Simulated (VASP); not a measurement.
# TiO: atomic charges with LDA

Crystal: TiO.

```
Ti O
1.0
     3.03100    0.00000    0.00000
    -1.51550    2.62492    0.00000
     0.00000    0.00000    3.23770
Ti O
1 1
Direct
  0.63774 0.28889 0.06800
  0.02892 0.04445 0.43200
```

The cell isn't the ideal one: all Ti atoms moved 0.5 Å in one direction.

```json
{
  "Program": "VASP 6.6.1",
  "Task": "atomic charges",
  "Functional": "LDA",
  "Potentials or basis": "VASP PAW LDA potentials, release 64 (Ti_sv, O)",
  "Cutoff": "520 eV",
  "k mesh": "10 × 10 × 8",
  "Occupations": "gaussian, width 0.02 eV",
  "Spin": "no spin polarisation",
  "Further INCAR settings": "ALGO = Normal; EDIFF = 1e-06"
}
```

The pressure is -28.8 GPa and the largest force is 1.018 eV/Å. The band gap on the k mesh is none (metal or under the smearing width) and the valence electrons inside the program's atomic spheres are Ti 10.18; O 4.92.

Forces on the atoms (eV/Å):
```
Ti   0.213  0.559 -0.824
O   -0.213 -0.559  0.824
```

Stress tensor (GPa, compression positive):
```
-30.14   0.20  -2.02
  0.20 -23.22  -5.42
 -2.02  -5.42 -33.13
```

Levels at points of the mesh, in eV from the Fermi level:
| k point | band 7 | band 8 | band 9 | band 10 | band 11 | band 12 |
| --- | --- | --- | --- | --- | --- | --- |
| (0.00, 0.00, 0.00) | -4.87 | -4.62 | -1.35 | 0.44 | 0.65 | 1.42 |
| (0.50, 0.00, 0.00) | -5.24 | -4.67 | -1.16 | 0.89 | 1.18 | 1.64 |
| (0.00, 0.50, 0.00) | -5.18 | -4.97 | -0.96 | 0.79 | 1.30 | 1.68 |
| (0.50, 0.50, 0.00) | -5.22 | -4.79 | -0.99 | 0.84 | 1.16 | 1.68 |
| (0.00, 0.00, 0.50) | -5.07 | -4.21 | 0.21 | 0.36 | 0.84 | 1.43 |
| (0.50, 0.00, 0.50) | -5.93 | -4.89 | -0.81 | 0.69 | 1.98 | 2.07 |
| (0.00, 0.50, 0.50) | -6.26 | -5.57 | -0.19 | 1.01 | 2.04 | 2.06 |
| (0.50, 0.50, 0.50) | -5.99 | -4.95 | -0.71 | 0.63 | 1.98 | 2.07 |

Wall time 37 s on 1 thread of Intel(R) Xeon(R) 6975P-C (Granite Rapids) (shared host), peak memory 0.25 GiB.

Caveat: the pressure on the cell as given is tens of GPa; semilocal functionals often make such compounds metallic where correlation or magnetic order opens a gap, which also shifts bond lengths; forces of over 1 eV/Å show positions far from the minimum, so gaps and moduli don't describe the material at rest.
